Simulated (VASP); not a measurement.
Crystal: Ti3AlC.

```xyz
5
Lattice="4.1699 0.0000 0.0000 0.0000 4.1699 0.0000 0.0000 0.0000 4.1699" Properties=species:S:1:pos:R:3 pbc="T T T"
Ti    0.0000    2.0850    2.0850
Ti    2.0850    0.0000    2.0850
Ti    2.0850    2.0850    0.0000
Al    0.0000    0.0000    0.0000
C     2.0850    2.0850    2.0850
```

The cell comes from a database or a generator and needn't be the stable form of this composition.

- Program: VASP 6.6.1
- Task: relaxation of cell and atoms
- Functional: RPBE
- Potentials or basis: VASP PAW PBE potentials, release 64 (Ti_sv, Al, C)
- Cutoff: 600 eV
- k mesh: 5 × 5 × 5
- Occupations: fermi-dirac, width 0.05 eV
- Spin: no spin polarisation

At the start: pressure 4.1 GPa; volume 14.50 Å³/atom.

Problem. Where does the relaxation end?

Solution. Over 3 steps the energy falls by 5.0 meV/atom and the volume is 14.90 Å³/atom (+2.7 %); space group Pm-3m (No. 221, to 0.05 Å).

Step by step:
| step | energy change (eV) | largest force (eV/Å) | pressure (GPa) | volume (Å³) |
| --- | --- | --- | --- | --- |
| 1 | 0.0000 | 0.0000 | 4.11 | 72.51 |
| 2 | -0.0019 | 0.0000 | -3.59 | 76.48 |
| 3 | -0.0248 | 0.0000 | -0.01 | 74.49 |

Final structure:
```
Ti Al C
1.0
     4.20767    0.00000    0.00000
     0.00000    4.20767    0.00000
     0.00000    0.00000    4.20767
Ti Al C
3 1 1
Cartesian
  0.0000 2.1038 2.1038
  2.1038 0.0000 2.1038
  2.1038 2.1038 0.0000
  0.0000 0.0000 0.0000
  2.1038 2.1038 2.1038
```

Caveat: the PAW data sets were made with another functional, which shifts forces and pressure a little.

Cost: the RPBE cell relaxation behind this (5 atoms in its input) needed 68 s of wall time on one MPI rank of Intel Xeon Platinum 8488C (Sapphire Rapids). The command was `mpirun -np 1 vasp_std > vasp.out`. The host was shared with other jobs, which can slow a run.
